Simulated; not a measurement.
## A point defect in Si

Method: DFT PBE, scalar-relativistic, plane waves, PAW. Run with 420 eV cutoff, 2×2×2 k-mesh, shifted by half a step, Gaussian smearing of 0.01 eV, collinear spin in charge -1 alone.

Host crystal, relaxed:

```yaml
crystal:
  lattice:
    - [0.00000, 2.73505, 2.73505]
    - [2.73505, 0.00000, 2.73505]
    - [2.73505, 2.73505, 0.00000]
  atoms:
    - { symbol: Si, position: [0.75000, 0.75000, 0.75000] }
    - { symbol: Si, position: [0.50000, 0.50000, 0.50000] }
```

Supercell of 32 atoms, rows in host cell vectors: -1 -1 3; 3 -1 -1; -1 3 -1. Atoms relax at the host's cell from a start displaced at random by 0.06 Å near the defect, so other minima may exist. The cell is small, so energies carry finite-size errors of tenths of an eV. The host's Kohn–Sham gap is 0.61 eV. Atoms are taken from and returned to the elements' standard states. Charged cells are corrected for image charges with the computed static dielectric tensor (mean 13.0) and aligned with the host's potential at far atoms (alignment terms reach 0.18 eV; the program doubts the alignment in some charges, where it is up to 0.18 eV). No band-filling term is added, and the Fermi level counts from the host's valence band top.

The defect is a foreign atom on a Si site at (0.750, 0.750, 0.750) of the host cell.

| charge | E_f at the valence band top (eV) | over the neutral state (eV) | moment (μB) | largest move (Å) | atoms near the site |
| --- | --- | --- | --- | --- | --- |
| 0 | 2.04 | 0.00 | 0.00 | 0.06 | 4 Si at 2.42 Å |
| -1 | 2.02 | -0.02 | 0.50 | 0.02 | 1 Si at 2.37 Å, 2 Si at 2.38 Å, 1 Si at 2.41 Å |
| -2 | 2.42 | 0.38 | 0.00 | 0.04 | 4 Si at 2.35 Å |

Among the charges computed the stable one is -1 at the valence band top, changing to -2 at 0.40 eV. In charge 0 the extra carrier would gain by moving to a band edge of the host, so it isn't bound in the gap. In charge 0, -1 the cell has partly filled bands: a level of the defect may be part filled, the carrier may sit in the host's bands, or levels may cross between the k points, so transitions that involve it are doubtful. Without the alignment that the program doubts, the level (0/-1) would lie at 0.03 eV, inside the gap, so these runs don't decide whether the defect changes charge there. Fractional moments come from partly filled bands of the small cell.

Problem. Which element is it? Judge by the nearest distance in charge 0 and covalent radii.
A. Mo
B. Zn
C. Cs
D. H
E. B

Solution. B. The nearest neighbour is Si at 2.42 Å, and the summed covalent radii with Si are 1.95 Å for B, 3.55 Å for Cs, 1.42 Å for H, 2.65 Å for Mo, 2.33 Å for Zn, so Zn fits best. Bonds can miss such sums by a tenth of an ångström or more.

Cost: 4 runs of about 57 core-minutes in all, on Intel Xeon Processor @ 2.10GHz (Emerald Rapids) (shared hosts).